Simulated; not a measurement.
ZrO2 with arsenic replacing O: field gradients at two levels of theory

Cell: a supercell of ZrO2 (baddeleyite type, P2_1/c) built from a Materials Project structure (computed, not necessarily an observed phase), with the ions relaxed around the defect (PBE).

```yaml
crystal:
  lattice:
    - [-6.02785, 5.22811, 5.25757]
    - [4.28012, -5.22811, 5.25757]
    - [6.02785, 5.22811, -5.25757]
  atoms:
    - { symbol: Zr, position: [0.88840, 0.76250, 0.84330] }
    - { symbol: Zr, position: [0.37136, 0.25574, 0.83352] }
    - { symbol: Zr, position: [0.37590, 0.75440, 0.33943] }
    - { symbol: Zr, position: [0.84036, 0.24075, 0.32901] }
    - { symbol: Zr, position: [0.46581, 0.53843, 0.66560] }
    - { symbol: Zr, position: [0.91605, 0.00472, 0.63095] }
    - { symbol: Zr, position: [0.91369, 0.49870, 0.13095] }
    - { symbol: Zr, position: [0.40740, 0.00451, 0.12702] }
    - { symbol: Zr, position: [0.58384, 0.49933, 0.36574] }
    - { symbol: Zr, position: [0.07631, 0.97303, 0.36157] }
    - { symbol: Zr, position: [0.07925, 0.48709, 0.86433] }
    - { symbol: Zr, position: [0.58190, 0.00008, 0.86569] }
    - { symbol: Zr, position: [0.12973, 0.24281, 0.15842] }
    - { symbol: Zr, position: [0.62199, 0.74240, 0.16139] }
    - { symbol: Zr, position: [0.62757, 0.24167, 0.65771] }
    - { symbol: Zr, position: [0.12416, 0.73618, 0.65247] }
    - { symbol: O, position: [0.49395, 0.45617, 0.11250] }
    - { symbol: O, position: [0.00854, 0.94853, 0.11456] }
    - { symbol: O, position: [0.97502, 0.45207, 0.61345] }
    - { symbol: O, position: [0.50644, 0.95503, 0.61505] }
    - { symbol: O, position: [0.33984, 0.20670, 0.20744] }
    - { symbol: O, position: [0.83239, 0.69828, 0.19731] }
    - { symbol: O, position: [0.84087, 0.20089, 0.71184] }
    - { symbol: O, position: [0.34836, 0.71987, 0.71166] }
    - { symbol: As, position: [0.14760, 0.31771, 0.45209] }
    - { symbol: O, position: [0.63794, 0.78578, 0.40536] }
    - { symbol: O, position: [0.63972, 0.28655, 0.90612] }
    - { symbol: O, position: [0.13993, 0.78385, 0.90067] }
    - { symbol: O, position: [0.63553, 0.47109, 0.60548] }
    - { symbol: O, position: [0.11805, 0.96225, 0.60008] }
    - { symbol: O, position: [0.11633, 0.45895, 0.10175] }
    - { symbol: O, position: [0.60523, 0.95603, 0.09451] }
    - { symbol: O, position: [0.38955, 0.54170, 0.39526] }
    - { symbol: O, position: [0.86092, 0.02104, 0.38951] }
    - { symbol: O, position: [0.88243, 0.53514, 0.89926] }
    - { symbol: O, position: [0.37710, 0.04138, 0.89515] }
    - { symbol: O, position: [0.86155, 0.71771, 0.59105] }
    - { symbol: O, position: [0.37931, 0.20619, 0.60165] }
    - { symbol: O, position: [0.35539, 0.71036, 0.09283] }
    - { symbol: O, position: [0.85383, 0.21111, 0.09414] }
    - { symbol: O, position: [0.68316, 0.81932, 0.80663] }
    - { symbol: O, position: [0.15902, 0.29379, 0.79348] }
    - { symbol: O, position: [0.16329, 0.78614, 0.29636] }
    - { symbol: O, position: [0.64168, 0.29223, 0.27457] }
    - { symbol: O, position: [0.50816, 0.54770, 0.89005] }
    - { symbol: O, position: [0.00887, 0.04341, 0.88272] }
    - { symbol: O, position: [0.97832, 0.54407, 0.37870] }
    - { symbol: O, position: [0.50796, 0.04665, 0.38170] }
```

Sites (sets of like atoms) are named by element and the number of their first atom in this list.

First run. Computed with an electronic-structure code: DFT, PBE, plane waves and PAW, scalar-relativistic, 420 eV cutoff, Γ-centred 3×3×3 k-points, Fermi–Dirac smearing 0.01 eV, cell charge -1.

```json
{"site": "Zr4", "atom": "4", "V_zz (10²¹ V/m²)": "-14.03", "η": "0.97"}
{"site": "Zr5", "atom": "5", "V_zz (10²¹ V/m²)": "-10.71", "η": "0.56"}
{"site": "Zr10", "atom": "10", "V_zz (10²¹ V/m²)": "-9.89", "η": "0.69"}
{"site": "Zr13", "atom": "13", "V_zz (10²¹ V/m²)": "8.17", "η": "0.10"}
{"site": "Zr15", "atom": "15", "V_zz (10²¹ V/m²)": "-6.47", "η": "0.96"}
{"site": "O18", "atom": "18", "V_zz (10²¹ V/m²)": "1.12", "η": "0.47"}
{"site": "O19", "atom": "19", "V_zz (10²¹ V/m²)": "-1.33", "η": "0.88"}
{"site": "O24", "atom": "24", "V_zz (10²¹ V/m²)": "1.67", "η": "0.70"}
{"site": "As", "atom": "25", "V_zz (10²¹ V/m²)": "-9.25", "η": "0.95"}
{"site": "O34", "atom": "34", "V_zz (10²¹ V/m²)": "-1.90", "η": "0.05"}
{"site": "O38", "atom": "38", "V_zz (10²¹ V/m²)": "0.85", "η": "0.74"}
{"site": "O42", "atom": "42", "V_zz (10²¹ V/m²)": "1.28", "η": "0.91"}
{"site": "O44", "atom": "44", "V_zz (10²¹ V/m²)": "0.59", "η": "0.95"}
{"site": "O47", "atom": "47", "V_zz (10²¹ V/m²)": "-1.75", "η": "0.56"}
```

Second run. The same atoms and settings, except that the functional is r2SCAN and the cutoff is 500 eV.

Question: Given the first result, estimate the second.

Answer: 

```csv
site,atom,V_zz,η,change of V_zz
Zr4,4,-14.01,0.99,+0.02
Zr5,5,-10.50,0.59,+0.21
Zr10,10,-9.73,0.71,+0.16
Zr13,13,8.25,0.12,+0.08
Zr15,15,-6.62,0.94,-0.15
O18,18,1.08,0.46,-0.04
O19,19,-1.47,0.74,-0.14
O24,24,1.75,0.84,+0.08
As,25,8.65,0.99,–
O34,34,-2.06,0.08,-0.16
O38,38,-0.95,0.84,–
O42,42,-1.31,0.98,–
O44,44,-0.62,0.96,–
O47,47,-1.87,0.44,-0.12
```

The largest change of V_zz along a kept axis is on Zr5, from -10.71 to -10.50. The whole tensor moves most on As, by 0.66 along its most changed direction. In per cent, |V_zz| changes by -2 to +2 on Zr, -3 to +11 on O (all sites that start above 0.5, bar those whose gradient vanishes or changes sign or whose main axis turns by over 40°). On As, O42, O38, O44 the largest principal value lies along another axis in the second run, so the two V_zz can't be compared directly. The table leaves out 34 of the 48 sites, with |V_zz| up to 8.29; their tensors move by 0.17 at most along any direction. The statements above cover all sites.

The defect repeats with the cell of 48 atoms, so it feels its images: sites between two images don't show the values beside a lone defect, and zeros or small values of η there can come from the images' arrangement. O and Zr carry a gradient in the pure host already, so the values there aren't the defect's effect alone. A uniform background compensates the cell's charge. Without spin–orbit coupling (the program notes it for Zr) the gradients can shift by some per cent, and by up to a factor of two, as the program warns.
For the first run: The cell keeps the host's lattice, where the PBE pressure is 9 GPa (in a charged cell this depends on the convention for the mean potential).
For the second run: The cell keeps the host's lattice, where the r2SCAN pressure is 5 GPa (in a charged cell this depends on the convention for the mean potential).

Timing: of two timed runs behind this (inputs of 48 atoms), the shorter took 3.5 min of wall time and the longer 9 min, on 4 threads of Arm Neoverse V2. Launch command: `dft run input.yaml --threads 4 --pin off --max-ram 8192MiB --backend cpu --events-out ev --progress --plain --runs-dir out`. The machines were shared with other jobs. The program was a development build.
